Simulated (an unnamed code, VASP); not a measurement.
## Cross-check of Zn32HSe31N (N-H pair in ZnSe) between VASP and the unnamed code

One calculation is typed for both programs; each brings its own data sets. How far apart do they land? The cell is taken from a series of runs on this material, whose earlier steps may have relaxed, scaled, displaced or heated it; both programs get it as it stands.

Method: plane waves, with VASP 6.6.1 beside it; r2SCAN, in the unnamed code.

### Step 1. The starting structure

The cell holds 65 atoms: 32 Zn, 31 Se, 1 N and 1 H. Cell: a = 11.332 Å, b = 11.332 Å, c = 11.332 Å, α = 90.0°, β = 90.0°, γ = 90.0°. It derives from ZnSe (ZnSe (F-43m)). Nearest the centre at fractional (0.355, 0.355, 0.605): H65 at 0.23 Å, N64 at 0.72 Å, Zn22 at 2.27 Å, Zn15 at 2.27 Å, Zn29 at 2.27 Å, Zn8 at 2.73 Å, Se37 at 3.75 Å, Se35 at 3.75 Å.

### Step 2. VASP: single point, r2SCAN

With cell and atoms fixed, the geometry can't cause a difference; cores, projectors, grids and the points listed under the comparison can.

Lines of VASP's logs that name or quote its potential files are left out.

INCAR reads:

```
SYSTEM = Zn32HSe31N
PREC = Accurate
ENCUT = 580
EDIFF = 1E-06
NELM = 120
ISMEAR = -1
SIGMA = 0.01
LREAL = Auto
ALGO = Normal
METAGGA = R2SCAN
LASPH = .TRUE.
NBANDS = 336
LORBIT = 11
LWAVE = .FALSE.
LCHARG = .FALSE.
ISIF = 2
ISYM = 0
GGA_COMPAT = .FALSE.
EFERMI = MIDGAP
LMIXTAU = .TRUE.
NCORE = 2
```

POSCAR reads:

```
Zn32HSe31N
1.0
   11.3317134890      0.0000000000      0.0000000000
    0.0000000000      0.0000000000    -11.3317134890
    0.0000000000     11.3317134890      0.0000000000
Zn Se N H
32 31 1 1
Direct
    0.0000000000      0.0000500000      0.9988400000
    0.9957650000      0.2500700000      0.2455100000
    0.2500200000      0.9958150000      0.2455100000
    0.2497800000      0.2498300000      0.9968400000
    0.9957650000      0.9958150000      0.4997800000
    0.9999250000      0.2552300000      0.7516600000
    0.2551800000      0.9999750000      0.7516600000
    0.2161650000      0.2162150000      0.4659000000
    0.0044300000      0.4989000000      0.9970300000
    0.0000050000      0.7491450000      0.2497500000
    0.2551850000      0.5019700000      0.2496850000
    0.2503450000      0.7482050000      0.9978950000
    0.9999250000      0.5019700000      0.5049250000
    0.0044300000      0.7473400000      0.7485950000
    0.2781850000      0.4862150000      0.7359200000
    0.2497800000      0.7471400000      0.4995250000
    0.4988500000      0.0044800000      0.9970300000
    0.5019200000      0.2552350000      0.2496850000
    0.7490950000      0.0000550000      0.2497500000
    0.7481550000      0.2503950000      0.9978950000
    0.5019200000      0.9999750000      0.5049250000
    0.4861650000      0.2782350000      0.7359200000
    0.7472900000      0.0044800000      0.7485950000
    0.7470900000      0.2498300000      0.4995250000
    0.5023050000      0.5023550000      0.0004800000
    0.4988450000      0.7473450000      0.2541750000
    0.7472950000      0.4988950000      0.2541750000
    0.7505950000      0.7506450000      0.0003400000
    0.4861450000      0.4861950000      0.5279500000
    0.5023100000      0.7507750000      0.7520500000
    0.7507250000      0.5023600000      0.7520500000
    0.7481550000      0.7482050000      0.5001000000
    0.1250350000      0.1250850000      0.1237600000
    0.1217350000      0.3772350000      0.3714850000
    0.3771850000      0.1217850000      0.3714850000
    0.3750700000      0.3751200000      0.1231100000
    0.1217450000      0.1217950000      0.6269300000
    0.1321700000      0.3778000000      0.8686100000
    0.3777500000      0.1322200000      0.8686100000
    0.1261500000      0.6241200000      0.1252200000
    0.1250350000      0.8740700000      0.3747800000
    0.3777500000      0.6189150000      0.3819200000
    0.3766900000      0.8729300000      0.1226200000
    0.1321700000      0.6189150000      0.6275000000
    0.1261500000      0.8755200000      0.8738100000
    0.3766800000      0.6238350000      0.8735300000
    0.3750700000      0.8734100000      0.6248100000
    0.6240700000      0.1262000000      0.1252200000
    0.6188650000      0.3778000000      0.3819200000
    0.8740200000      0.1250850000      0.3747800000
    0.8728800000      0.3767400000      0.1226200000
    0.6188650000      0.1322200000      0.6275000000
    0.6237850000      0.3767300000      0.8735300000
    0.8754700000      0.1262000000      0.8738100000
    0.8733600000      0.3751200000      0.6248100000
    0.6257950000      0.6258450000      0.1269800000
    0.6240700000      0.8755200000      0.3758950000
    0.8754700000      0.6241200000      0.3758950000
    0.8753650000      0.8754150000      0.1251100000
    0.6237750000      0.6238250000      0.6264100000
    0.6257950000      0.8772750000      0.8755400000
    0.8772250000      0.6258450000      0.8755400000
    0.8728800000      0.8729300000      0.6264400000
    0.3918700000      0.3919200000      0.6416500000
    0.3435900000      0.3436400000      0.5933900000
```

KPOINTS reads:

```
Points of the shifted mesh
1
Reciprocal
 0.2500000000  0.2500000000  0.2500000000 1
```

Potentials, in the order of the species: Zn, Se, N and H (PBE family, release 64).

Run with:

```console
> mpirun -np 8 vasp_std
```

Log:

```text
[banner, memory and clock lines left out]
running    8 mpi-ranks, on    1 nodes
[...]
|                                                                             |
|               ----> ADVICE to this user running VASP <----                  |
|                                                                             |
|     You enforced a specific xc type in the INCAR file but a different       |
|     [... a line on the potential file left out ...]
|     I HOPE YOU KNOW WHAT YOU ARE DOING!                                     |
|                                                                             |

 LDA part: xc-table for (None), standard interpolation
 POSCAR, INCAR and KPOINTS ok, starting setup
[...]
entering main loop
       N       E                     dE             d eps       ncg     rms          rms(c)
DAV:   1     0.532716161919E+04    0.53272E+04   -0.26723E+05   672   0.218E+03
DAV:   2     0.328061685296E+03   -0.49991E+04   -0.48664E+04   672   0.543E+02
DAV:   3    -0.775669864872E+03   -0.11037E+04   -0.10463E+04   704   0.214E+02
DAV:   4    -0.883635818549E+03   -0.10797E+03   -0.10648E+03   752   0.640E+01
[...]
DAV:  24    -0.793594203128E+03   -0.35016E-05   -0.11653E-06   408   0.535E-03    0.405E-03
DAV:  25    -0.793594206221E+03   -0.30934E-05   -0.16595E-06   456   0.307E-03    0.274E-03
DAV:  26    -0.793594205408E+03    0.81308E-06   -0.35622E-07   360   0.195E-03
   1 F= -.79359421E+03 E0= -.79359421E+03  d E =0.000000E+00
```

OUTCAR, selected parts (step 2):

```text
  Total       -2.7818721     -2.7805429     -2.7832198      0.8062918     -0.8053141     -0.8128120
  in kB       -3.0630986     -3.0616350     -3.0645826      0.8878019     -0.8867253     -0.8949812
  external PRESSURE =      -3.0631054 kB  Pullay stress =       0.0000000 kB

 POSITION                                       TOTAL-FORCE (eV/Angst)
 -----------------------------------------------------------------------------------
      0.00000     11.31857     -0.00057        -0.000529      0.008329      0.000478
     11.28372      2.78205     -2.83372        -0.010177     -0.011120      0.003254
      2.83316      2.78205    -11.28429        -0.003689     -0.011468      0.010459
      2.83044     11.29591     -2.83100         0.002530      0.007170     -0.002048
     11.28372      5.66336    -11.28429        -0.009730     -0.006936      0.009356
     11.33086      8.51760     -2.89219         0.001212     -0.002685     -0.009217
      2.89163      8.51760    -11.33143         0.008786     -0.003095      0.000074
      2.44952      5.27945     -2.45009         0.003067      0.001120     -0.002604
      0.05020     11.29806     -5.65339        -0.005712      0.000791      0.003510
      0.00006      2.83010     -8.48910        -0.000999     -0.000984     -0.003896
      2.89168      2.82936     -5.68818         0.007011      0.000240     -0.002491
      2.83684     11.30786     -8.47844         0.010792     -0.001850      0.003734
     11.33086      5.72167     -5.68818         0.000166      0.009220     -0.001218
      0.05020      8.48286     -8.46864        -0.010187     -0.008056      0.003854
[...]
-----------------------------------------------------------------------------------
    total drift:                               -0.017721      0.040357      0.028731

  FREE ENERGIE OF THE ION-ELECTRON SYSTEM (eV)
  ---------------------------------------------------
  free  energy   TOTEN  =      -793.5942054081 eV

  energy  without entropy=     -793.5942054081  energy(sigma->0) =     -793.59420541

[... 2 further parts left out ...]
```

The run ends at a pressure of -0.31 GPa, with forces up to 4.1 eV/Å.

### Step 3. The unnamed code: single point, r2SCAN

The unnamed code runs on its default PAW (the set named soft_2) files.

The same cell, functional, mesh and smearing now go to the unnamed code.

input.yaml reads:

```yaml
crystal:
  lattice:
    - [11.33171349, 0.0, 0.0]
    - [0.0, 0.0, -11.33171349]
    - [0.0, 11.33171349, 0.0]
  atoms:
    - { symbol: Zn, position: [-7.454e-06, 5.6041e-05, -0.001162741] }
    - { symbol: Zn, position: [-0.004243957, 0.250082733, 0.245510745] }
    - { symbol: Zn, position: [0.250013775, -0.004181734, 0.245505828] }
    - { symbol: Zn, position: [0.249769809, 0.249841376, -0.003161925] }
    - { symbol: Se, position: [0.125025519, 0.12509272, 0.123764064] }
    - { symbol: Se, position: [0.121731676, 0.377244896, 0.371486349] }
    - { symbol: Se, position: [0.377180058, 0.121788218, 0.371477939] }
    - { symbol: Se, position: [0.375059738, 0.375127758, 0.123114137] }
    - { symbol: Zn, position: [-0.004237767, -0.004182406, 0.499780986] }
    - { symbol: Zn, position: [-8.4056e-05, 0.25524089, 0.751662145] }
    - { symbol: Zn, position: [0.255173569, -1.8916e-05, 0.751655758] }
    - { symbol: Zn, position: [0.216162174, 0.216222758, 0.46590296] }
    - { symbol: Se, position: [0.121735005, 0.121803142, 0.626927418] }
    - { symbol: Se, position: [0.13216167, 0.377807754, 0.868611789] }
    - { symbol: Se, position: [0.377742871, 0.132226262, 0.868611528] }
    - { symbol: "N", position: [0.391874618, 0.391919217, 0.6416496] }
    - { symbol: Zn, position: [0.004423689, 0.498907804, -0.00296602] }
    - { symbol: Zn, position: [-2.6e-06, 0.749147646, 0.249751222] }
    - { symbol: Zn, position: [0.2551761, 0.501984532, 0.249685796] }
    - { symbol: Zn, position: [0.250336463, 0.748212086, -0.002102465] }
    - { symbol: Se, position: [0.126143906, 0.624126819, 0.125216658] }
    - { symbol: Se, position: [0.125027343, 0.874077859, 0.374782846] }
    - { symbol: Se, position: [0.377744336, 0.618924134, 0.381918666] }
    - { symbol: Se, position: [0.37668371, 0.872943216, 0.122620176] }
    - { symbol: Zn, position: [-7.7117e-05, 0.501978204, 0.50492595] }
    - { symbol: Zn, position: [0.004423821, 0.74734657, 0.748594305] }
    - { symbol: Zn, position: [0.278177655, 0.486222751, 0.735906491] }
    - { symbol: Zn, position: [0.249774684, 0.747150092, 0.499524062] }
    - { symbol: Se, position: [0.132160679, 0.618925461, 0.627498622] }
    - { symbol: Se, position: [0.126142296, 0.87552938, 0.873813783] }
    - { symbol: Se, position: [0.376665544, 0.623839011, 0.873528235] }
    - { symbol: Se, position: [0.37506279, 0.873416468, 0.624814009] }
    - { symbol: Zn, position: [0.49884368, 0.004489515, -0.002970155] }
    - { symbol: Zn, position: [0.501910778, 0.255237135, 0.249676898] }
    - { symbol: Zn, position: [0.749085576, 5.6381e-05, 0.249746654] }
    - { symbol: Zn, position: [0.748145899, 0.250400845, -0.002105527] }
    - { symbol: Se, position: [0.624064741, 0.126208669, 0.125215331] }
    - { symbol: Se, position: [0.618858446, 0.377806135, 0.381915141] }
    - { symbol: Se, position: [0.874012139, 0.125091392, 0.374783808] }
    - { symbol: Se, position: [0.872873733, 0.376746278, 0.122624512] }
    - { symbol: Zn, position: [0.501910274, -1.8929e-05, 0.504924153] }
    - { symbol: Zn, position: [0.48616361, 0.278243867, 0.735934447] }
    - { symbol: Zn, position: [0.747282482, 0.004487775, 0.748598155] }
    - { symbol: Zn, position: [0.74708498, 0.249836793, 0.49952858] }
    - { symbol: Se, position: [0.618854896, 0.132227244, 0.62749685] }
    - { symbol: Se, position: [0.623777274, 0.376735189, 0.873532114] }
    - { symbol: Se, position: [0.875464031, 0.126206324, 0.873813212] }
    - { symbol: Se, position: [0.873353662, 0.375129083, 0.624812792] }
    - { symbol: Zn, position: [0.502292093, 0.502365442, 0.000477629] }
    - { symbol: Zn, position: [0.498836224, 0.747352264, 0.25417335] }
    - { symbol: Zn, position: [0.747285389, 0.498902404, 0.254175738] }
    - { symbol: Zn, position: [0.75059301, 0.750653316, 0.000344574] }
    - { symbol: Se, position: [0.625787274, 0.625854672, 0.126977395] }
    - { symbol: Se, position: [0.624064738, 0.875526274, 0.375894232] }
    - { symbol: Se, position: [0.875461658, 0.624126801, 0.375895461] }
    - { symbol: Se, position: [0.875359502, 0.875421229, 0.125112983] }
    - { symbol: Zn, position: [0.486139647, 0.48620228, 0.52794959] }
    - { symbol: Zn, position: [0.502298469, 0.750782881, 0.752048605] }
    - { symbol: Zn, position: [0.75071549, 0.502369211, 0.752045028] }
    - { symbol: Zn, position: [0.748146467, 0.748207711, 0.500095614] }
    - { symbol: Se, position: [0.62376688, 0.623833276, 0.626413446] }
    - { symbol: Se, position: [0.62578948, 0.877284355, 0.875542642] }
    - { symbol: Se, position: [0.877220544, 0.625853317, 0.8755415] }
    - { symbol: Se, position: [0.872868556, 0.87294109, 0.626438357] }
    - { symbol: H, position: [0.34359743, 0.343628976, 0.593389731] }
basis:
  ecutwfc: 500
  xc_grid: 2
hamiltonian:
  xc: r2scan
kpoints:
  mp_grid: { grid: [1, 1, 1], shift: [0.25, 0.25, 0.25] }
scf:
  occupations: { method: fermi_dirac, width: 0.01 }
  max_iter: 120
output:
  forces: true
checkpoint:
  read: "../relax.run"
```

Run with:

```console
> dft run input.yaml --threads 32 --pin off --max-ram 84787MiB --backend cuda --events-out ev --progress --plain --runs-dir out --max-vram 78GiB
```

Log:

```text
Warning: checkpoint.read: the run can stay near the saved state's solution: 2 site(s) moved relative to the saved geometry (max |Δs| = 3.690e-3 fractional); the SCF starts from the saved state under ` [...]
Engine: dft, aarch64-unknown-linux-gnu
[...]
Pseudopotential: Zn, paw, valence charge 12, recommended cutoff 500 eV (meta_gga), Zn.paw
Pseudopotential: Se, paw, valence charge 16, recommended cutoff 500 eV (meta_gga), Se.paw
Pseudopotential: N, paw, valence charge 5, recommended cutoff 500 eV (meta_gga), N.paw
Pseudopotential: H, paw, valence charge 1, recommended cutoff 500 eV (meta_gga), H.paw
Functional definition: r2SCAN
[...]
Crystal: 65 atoms, lattice volume = 1455.080 Å³
Basis set: ecut = 500 eV, 37073 PW (Γ), exchange–correlation on 180×180×180 points (8 copies of the dense FFT grid, shifted against one another)
Bands: 508, of which v1, the nominal top of the filled ones, is band 443 counted from 1 (442 counted from 0)
[...]
SCF iter   2: F=—  HF=-276696.721608 eV  |Δ(HF+E_count)|=   1.66e-2  Δρ=1.18e-3  dr2=6.84e-3  dr2_τ=2.88e-3  Hψ=1171
[...]
SCF iter   7: F=—  HF=-276696.721960 eV  |Δ(HF+E_count)|=   2.34e-7  Δρ=4.32e-6  dr2=4.42e-7  dr2_τ=7.03e-9  Hψ=1019
SCF iter   8: F=-276696.721960 eV  HF=-276696.721960 eV  |Δ(HF+E_count)|=   2.14e-8  Δρ=1.34e-6  dr2=3.56e-8  dr2_τ=9.11e-10  Hψ=1990
SCF 1 converged in 8 iterations: F = -276696.721960 eV  dr2 = 3.56e-8
[...]
SCF converged after 8 iterations
Free energy (F): -276696.721960 eV
[...]
Fermi energy:    7.588402 eV
--- Per-component energies (eV) ---
[...]
--- Forces (eV/Å), atoms counted from 1 ---
[...]
```

Run time: 1.9 s. Hardware: 1 × NVIDIA GB200 (shared by up to 2 runs) with 32 threads of Arm Neoverse V2, shared host; peak memory 1.5 GiB.

### Step 4. Differences

Known differences besides the potentials themselves: VASP keeps PBE cores, the unnamed code makes them for the functional; the data sets hold 886 valence electrons in the unnamed code (on its default PAW (the set named soft_2) files) and 576 in VASP; the cutoff is 500 eV in the unnamed code and 580 eV in VASP (PREC = Accurate, projectors in real space). Total energies have different zeros and are not compared.

Compared:

| quantity | unnamed code | VASP | difference |
| --- | --- | --- | --- |
| gap on the k mesh (eV) | 2.793 | 2.796 | -0.004 |

Forces on 7 of the 65 atoms, those with the largest forces and the largest differences (eV/Å; atoms numbered as in POSCAR):

| atom | unnamed code x, y, z | VASP x, y, z |
| --- | --- | --- |
| Zn2 | -0.004, -0.004, 0.000 | -0.010, -0.011, 0.003 |
| Zn3 | 0.000, -0.004, 0.004 | -0.004, -0.011, 0.010 |
| Zn15 | 0.032, 0.007, -0.006 | 0.015, 0.034, -0.026 |
| Zn22 | 0.006, 0.006, -0.032 | 0.026, 0.034, -0.014 |
| Zn29 | 0.007, 0.032, -0.006 | 0.028, 0.015, -0.028 |
| N64 | 2.241, 2.240, -2.243 | 2.285, 2.282, -2.285 |
| H65 | -2.284, -2.284, 2.285 | -2.355, -2.355, 2.354 |

The forces differ by 12 meV/Å r.m.s., which is 2.9 % of the r.m.s. force of 0.407 eV/Å (both taken over all components). A gap on the mesh is an upper bound, since the band edges may lie between its points.

### Step 5. Summary of results

```
r.m.s. force difference (single point, r2SCAN) : 2.9 % of the r.m.s. force
```

The r.m.s. force difference is 2.9 % of the r.m.s. force (single point, r2SCAN), at about the 3 % picked in this series as the mark of a large difference. The data sets hold unlike numbers of valence electrons (886 in the unnamed code and 576 in VASP), so part of the differences may come from the potentials. How closely two codes agree says nothing of how well the functional describes the real material.

[Lines on the potential files, build, host, timing and source positions are cut from VASP's logs without a mark.]

[Logs are printed without paths, hosts, clocks, repeated set-up lines and the standing remarks that a program may print on its own settings, such as how far it seeks lower states.]

[Hosts, paths, dates, database ids (printed as entryN), source tags and the programs' standing remarks are cut or masked in the printed files.]

[VASP runs that did not converge can be left out without a line of their own.]
